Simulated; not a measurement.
How much do the gradients of Cs2TiSi6O15 depend on the method?

Cell: a computed structure from the Materials Project (it need not be an observed phase).

```cif
data_Cs2TiSi6O15
_symmetry_space_group_name_H-M 'C2/c'
_symmetry_Int_Tables_number 15
_cell_length_a 13.4207
_cell_length_b 7.4362
_cell_length_c 15.2316
_cell_angle_alpha 90.000
_cell_angle_beta 108.447
_cell_angle_gamma 90.000
loop_
_atom_site_label
_atom_site_type_symbol
_atom_site_symmetry_multiplicity
_atom_site_Wyckoff_symbol
_atom_site_fract_x
_atom_site_fract_y
_atom_site_fract_z
Cs Cs 8 f 0.3826 0.7594 0.5907
Ti Ti 4 d 0.2500 0.7500 0.0000
Si7 Si 8 f 0.3209 0.9242 0.8308
Si8 Si 8 f 0.1522 0.0363 0.6402
Si12 Si 8 f 0.4975 0.2286 0.8546
O19 O 8 f 0.4120 0.0745 0.8559
O20 O 8 f 0.2441 0.9505 0.7258
O21 O 8 f 0.4537 0.4167 0.8830
O22 O 8 f 0.6085 0.8223 0.4254
O26 O 4 e 0.5000 0.2496 0.7500
O27 O 8 f 0.7417 0.0805 0.0964
O30 O 8 f 0.8076 0.0514 0.9472
O32 O 8 f 0.3803 0.2678 0.3286
```

One atom of each set is listed; the run and its k-mesh use a cell of 48 atoms with edges of 7.67, 7.67, 15.23 Å.

First run. Level of theory: DFT, PBE, plane waves and PAW, scalar-relativistic, 420 eV cutoff, Γ-centred 3×3×2 k-points, Fermi–Dirac smearing 0.02 eV.

```tsv
site	V_zz (10²¹ V/m²)	η
Cs	-9.49	0.89
Ti	0.80	0.52
Si7	-2.44	0.24
Si8	-2.31	0.31
Si12	-2.87	0.35
O19	9.56	0.06
O20	9.21	0.12
O21	8.58	0.19
O22	6.03	0.14
O26	9.72	0.10
O27	5.26	0.52
O30	5.02	0.61
O32	7.18	0.55
```

Second run. The same atoms and settings, except that the functional is r2SCAN and the cutoff is 500 eV.

**Question.** Given the first result, estimate the second.

**Answer.** 

| site | V_zz | η | change of V_zz |
| --- | --- | --- | --- |
| Cs | -9.83 | 0.94 | -0.34 |
| Ti | 0.79 | 0.48 | -0.01 |
| Si7 | -2.48 | 0.25 | -0.04 |
| Si8 | -2.32 | 0.30 | -0.01 |
| Si12 | -2.89 | 0.34 | -0.02 |
| O19 | 9.42 | 0.06 | -0.14 |
| O20 | 9.06 | 0.12 | -0.15 |
| O21 | 8.48 | 0.19 | -0.10 |
| O22 | 6.00 | 0.11 | -0.03 |
| O26 | 9.56 | 0.10 | -0.16 |
| O27 | 5.22 | 0.52 | -0.04 |
| O30 | 5.00 | 0.62 | -0.02 |
| O32 | 7.10 | 0.55 | -0.08 |

The largest change of V_zz is on Cs, from -9.49 to -9.83. In per cent, |V_zz| changes by +4 on Cs, -1 on Ti, +1 on Si, -2 to 0 on O (all sites that start above 0.5).

Without spin–orbit coupling (the program notes it for Cs) the gradients can shift by some per cent, and by up to a factor of two, as the program warns.
For the first run: At this cell the principal stresses reach 5 GPa in size with PBE, which can matter for small gradients. The largest force is 0.5 eV/Å, so the atoms aren't at the calculated equilibrium and relaxing them would move these values.

Time and hardware: of two timed runs behind this (inputs of 48 atoms), the shorter took 2 min of wall time and the longer 3.2 min, on one thread of Intel Xeon Platinum 8488C (Sapphire Rapids). Launch command: `dft run input.yaml --threads 1 --pin off --max-ram 3072MiB --backend cpu --events-out ev --progress --plain --runs-dir out`. The hosts were shared, so the times are rough. The program was a development build.
